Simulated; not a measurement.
CsFe2As2:

```
Cs As Fe
1.0
    -1.83584    1.83584    8.00644
     1.83584   -1.83584    8.00644
     1.83584    1.83584   -8.00644
Cs As Fe
1 2 2
Direct
  0.00000 0.00000 0.00000
  0.34437 0.34437 0.00000
  0.65563 0.65563 0.00000
  0.25000 0.75000 0.50000
  0.75000 0.25000 0.50000
```

The cell is a database's computed one.

Program: an electronic-structure code. Alike in all runs: task single point; level PBE; potentials or basis built-in PAW; cell as given; k mesh 10 × 10 × 10; cutoff (eV) 420; smearing fermi-dirac 0.05 eV. Hardware: 2 threads of Arm Neoverse V2, with other jobs on the host.

Q: Order these runs on this cell by their wall time, lowest first.
A. spin off
B. spin collinear, ferrimagnetic start
C. spin collinear, ferromagnetic start

A: A (22 s), C (68 s), B (160 s).

Caveats: the starting moments weren't kept (some runs).
